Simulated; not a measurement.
# CuF2 (I4/mmm): settings compared

Aim: see how the results for CuF2 move with the level of theory and the settings. Levels: PBEsol, r2SCAN. Tasks: density of states, single point, equation of state.

Program: an electronic-structure code. These are calculated values, not measurements. Logs are shortened: lines on timing, memory, paths and dates and some standing lists are left out, and cuts for length are marked.

## Step 1: Starting point

The structure is tetragonal, space group I4/mmm (No. 139). The conventional cell has a = 3.733 Å, b = 3.733 Å, c = 11.934 Å, α = 90.00°, β = 90.00°, γ = 90.00°. Cu (site symmetry 4/mmm) has 4 F at 1.87 Å as nearest neighbours. Around F (site symmetry mmm) lie 2 Cu at 1.87 Å.

The cell comes from a database or a generator and needn't be the stable form of this composition.

## Step 2: Density of states, PBEsol

input.yaml

```yaml
crystal:
  lattice:
    - [-1.866399, 1.866399, 5.966931]
    - [1.866399, -1.866399, 5.966931]
    - [1.866399, 1.866399, -5.966931]
  atoms:
    - { symbol: Cu, position: [0.0, 0.0, 0.0] }
    - { symbol: F, position: [0.0, 0.5, 0.5] }
    - { symbol: F, position: [0.5, 0.0, 0.5] }
hamiltonian:
  xc: pbesol
  pseudopotentials: { kind: paw }
kpoints:
  mp_grid: { grid: [8, 8, 8] }
scf:
  occupations: { method: fermi_dirac, width: 0.05 }
  n_extra_bands: 7
output:
  forces: true
  stress: true
  eigenvalues: true
  dos: { projected: false, de: 0.05, nscf_kmesh: { grid: [12, 12, 12] } }
```

Potentials or basis: built-in PAW.

Run with:

```bash
> dft run input.yaml --threads 2 --pin off --max-ram 5632MiB --backend cpu --events-out ev --progress --plain --runs-dir out
```

Log:

```text
Warning: RAYON_NUM_THREADS=2 ignored (pool sized by the plan → 2); use --threads N
basis.fft_grid_basis auto: the FFT boxes are laid along the combinations [[1, 0, 1], [0, 1, 1], [0, 0, 1]] of the cell's own vectors, 3.733, 3.733 and 6.525 Å long. The dense box has 25×25×45 points. Along the cell's own vectors, as sized, it would have 45×45×45, 3.24 times as many. Of the 16 symmetry operations that the crystal satisfies within crystal.symmetry.tolerance (time reversal apart; of a slab, those that keep its plane) the dense box along the cell's own vectors carries 16, and the one as laid loses 12 of those. basis.fft_grid_basis: typed keeps the cell's own vectors: state it where this run's energies or levels are differenced outside the engine with another run's, or held beside a run that keeps those vectors.
scf.n_extra_bands = 7 over 17 filled bands (N_el = 33.0): the run solves 24 bands
Engine: dft, aarch64-unknown-linux-gnu
Pseudopotentials: kind: paw
Pseudopotential: Cu, paw, valence charge 19, recommended cutoff 420 eV (normal), Cu.paw
Pseudopotential: F, paw, valence charge 7, recommended cutoff 420 eV (normal), F.paw
Functional definition: PBEsol
  exchange = pbesol_x
  correlation = pbesol_c
Crystal: 3 atoms, lattice volume = 83.142 Å³
Basis set: ecut = 420 eV, 1591 PW (Γ), FFT grids on a1+a3, a2+a3, a3, exchange–correlation on 50×50×90 points (8 copies of the dense FFT grid, shifted against one another)
Bands: 24, of which v1, the nominal top of the filled ones, is band 17 counted from 1 (16 counted from 0)
Symmetry: 16 space group operations
Space group: I4/mmm (ITA 139), of the structure as read, at distance tolerance 4.4e-5 Å
k-points: 59 of 512
Non-local potential: Cu, projectors of the file, l = 0: 3, l = 1: 2, l = 2: 3, l = 3: 1
Non-local potential: F, projectors of the file, l = 0: 2, l = 1: 2, l = 2: 1
PAW form: soft (Blöchl's): semilocal exchange-correlation on the pseudo side does not see the compensation charge
PAW frozen core: Cu, regenerated for the run's functional, and the local potential with it (the file was generated under x = pbe(κ = 0.804, μ = 0.2195149727645171), c = pbe(β = 0.06672455060314922))
PAW frozen core: F, regenerated for the run's functional, and the local potential with it (the file was generated under x = pbe(κ = 0.804, μ = 0.2195149727645171), c = pbe(β = 0.06672455060314922))
PAW one-centre angular grid: Cu, 590 points (default); XC on 64 Gauss nodes
PAW one-centre angular grid: F, 110 points (default); XC on 64 Gauss nodes
Initial density: superposition of atomic densities (neutral atoms: chi_scale 0, normalization atom), corrected by the library's trained network
Initial wavefunctions: pseudopotential atomic-orbital guess
Functional: x = pbesol(κ = 0.804, μ = 0.12345679012345678), c = pbesol(β = 0.046)
SCF iter   1: F=—  HF=-8188.092231 eV  |F-HF|=—  |Δ(HF+E_count)|=         —  Δρ=9.79e-3  dr2=3.99e-2  ethr=1.77e-3  ⟨swp⟩=6.0  Hψ=7143  notcnv=0  defer=18
preconditioner: auto → LDOS  [metal: Δε(μ)=0.112 eV  Ē_g=15.663 eV  σ=0.050 eV  W_gap=0.44  n_scr=20 (ndim 8)  ℏωp=20.4 eV  f_vac=0.575  D(μ)=1.53/eV (n_scr^D=10)  β→1.0]
SCF iter   2: F=—  HF=-8188.107825 eV  |F-HF|=—  |Δ(HF+E_count)|=   1.56e-2  Δρ=1.26e-2  dr2=6.53e-2  ethr=1.21e-4  ⟨swp⟩=2.1  Hψ=3159  notcnv=0  defer=151
SCF iter   3: F=—  HF=-8188.082566 eV  |F-HF|=—  |Δ(HF+E_count)|=   2.53e-2  Δρ=1.86e-3  dr2=1.46e-3  ethr=1.21e-4  ⟨swp⟩=2.1  Hψ=2509  notcnv=0  defer=151
SCF iter   4: F=—  HF=-8188.082061 eV  |F-HF|=—  |Δ(HF+E_count)|=   5.05e-4  Δρ=3.39e-4  dr2=5.31e-5  ethr=4.44e-6  ⟨swp⟩=2.0  Hψ=2353  notcnv=0  defer=151
SCF iter   5: F=—  HF=-8188.082000 eV  |F-HF|=—  |Δ(HF+E_count)|=   6.16e-5  Δρ=2.02e-4  dr2=2.22e-5  ethr=1.61e-7  ⟨swp⟩=2.1  Hψ=1581  notcnv=0  defer=151
SCF iter   6: F=—  HF=-8188.082000 eV  |F-HF|=—  |Δ(HF+E_count)|=   1.76e-7  Δρ=3.54e-5  dr2=6.37e-7  ethr=6.73e-8  ⟨swp⟩=2.0  Hψ=1539  notcnv=0  defer=151
SCF iter   7: F=-8188.082001 eV  HF=-8188.082001 eV  |F-HF|=5.82e-9  |Δ(HF+E_count)|=   1.55e-6  Δρ=2.86e-6  dr2=3.05e-9  ethr=3.03e-10  ⟨swp⟩=8.6  Hψ=6691  notcnv=0
SCF 1 converged in 7 iterations: F = -8188.082001 eV  dr2 = 3.05e-9
NSCF: frozen V_eff on 163 k-points
SCF converged after 7 iterations
Free energy (F): -8188.082001 eV
Harris-Foulkes:  -8188.082001 eV  (|F-HF|=5.82e-9)
Internal energy: -8188.070532 eV  (E = F + TS)
E sigma→0 (E₀):  -8188.076266 eV
Entropy (-TS):   -0.011469 eV (-3.823 meV/atom)
Fermi energy:    -1.410993 eV
--- Per-component energies (eV) ---
  E_band       = -832.119174
  E_kinetic    = 705.240007
  E_local      = -10343.740879  (includes V_loc(G=0)·N_el)
  E_nonlocal   = 541.774893
  E_hartree    = 4578.134875
  E_xc         = -242.277484
  E_vxc        = -312.814157  (∫ρ·V_xc dr)
  E_paw        = -2012.792244  (= ΣΔE_a)
  E_vpaw       = -578.856379  (= ΣTr[D̂ρ^β])
  E_aug_tail   = 0.004128  (compensation charges beyond the density's cutoff)
  E_ewald      = -1414.704915
  E_core_change = 0.291087  (= ΣΔE_core)
  E_smearing   = -0.011469  (= −TS)
  E_closure    = -0.000000  (closes the sum)
  Σ components = -8188.082001   (vs F -8188.082001, Δ=0.00e0)
--- Forces (eV/Å), atoms counted from 1 ---
  atom   1  Cu    -0.00000000     0.00000000     0.00000000
  atom   2  F      0.00000000     0.00000000     0.00000000
  atom   3  F      0.00000000     0.00000000     0.00000000
  max |Σ_I F_I| component: 9.47e-30 eV/Å
--- Stress (GPa, compression-positive) ---
       -1.834446       0.000000       0.000000
        0.000000      -1.834446      -0.000000
       -0.000000      -0.000000      -0.019031
  P = ⅓ Tr σ = -1.2293 GPa (-12.293 kbar)
--- Band table (eV; the first three rows and the last of 59) ---
  k-point 0: bands = ["-112.9418", "-70.7171", "-70.7171", "-69.9740", "-23.9095", "-23.1877", "-6.5572", "-6.5572", "-5.1504", "-4.0651", "-3.8482", "-3.8482", "-3.3907", "-2.9912", "-2.9912", "-2.9060", "-2.7984", "2.3016", "6.2154", "6.7958", "11.0863", "13.1722", "13.5885", "13.5885"]
  k-point 1: bands = ["-112.9418", "-70.7172", "-70.7172", "-69.9740", "-23.8352", "-23.2151", "-6.8730", "-6.7430", "-5.1712", "-4.6221", "-4.3465", "-3.9212", "-2.9214", "-2.8441", "-2.7299", "-2.7169", "-2.2888", "2.8093", "6.3001", "7.1864", "10.8901", "11.1606", "12.1937", "12.9444"]
  k-point 2: bands = ["-112.9418", "-70.7174", "-70.7174", "-69.9740", "-23.6495", "-23.2801", "-7.6019", "-7.1575", "-5.6102", "-5.2096", "-4.7967", "-3.6913", "-2.6203", "-2.4832", "-2.4398", "-2.3275", "-1.1767", "4.0621", "6.4242", "8.1580", "9.8458", "10.7001", "10.7806", "11.2880"]
  k-point 58: bands = ["-112.9418", "-70.7171", "-70.7171", "-69.9740", "-23.9095", "-23.1878", "-6.5576", "-6.5576", "-5.1707", "-4.0642", "-3.8487", "-3.8487", "-3.3907", "-2.9909", "-2.9909", "-2.9060", "-2.7854", "3.0004", "3.9859", "9.9081", "10.6124", "12.3890", "13.2521", "13.2521"]
```

It took 7.2 s on 2 threads of Arm Neoverse V1, shared host; peak memory 0.41 GiB.

Results:

* Free energy: -8188.0820 eV
* Pressure: -1.2 GPa
* Band gap on the k mesh: none (metal or under the smearing width)
* Density of states at the Fermi level: 0.97 states/eV per cell

States per cell in windows of 0.5 eV (zero at the Fermi level; states under -8 eV left out):
```csv
from (eV),total
-8.0,0.00
-7.5,0.04
-7.0,0.76
-6.5,0.79
-6.0,0.89
-5.5,1.12
-5.0,0.82
-4.5,0.48
-4.0,2.92
-3.5,1.52
-3.0,1.32
-2.5,0.94
-2.0,0.52
-1.5,4.16
-1.0,3.32
-0.5,1.31
0.0,0.42
0.5,0.30
1.0,0.25
1.5,0.11
2.0,0.00
2.5,0.00
3.0,0.00
3.5,0.01
4.0,0.12
4.5,0.21
5.0,0.23
5.5,0.34
6.0,0.47
6.5,0.66
7.0,0.88
7.5,0.92
```

Caveat: the pressure holds a Pulay correction of +0.3 GPa for the finite cutoff; an odd number of electrons without spin polarisation forces a metal; a magnetic or distorted state may lie lower; the run has no spin polarisation; semilocal functionals often make such compounds metallic where correlation or magnetic order opens a gap, which also shifts bond lengths; the PAW data sets come from PBE, with cores solved anew for the run's functional, which leaves a small shift of forces and pressure; the density of states is complete only up to the lowest level of the last band computed.

[end of part 1 of 2]
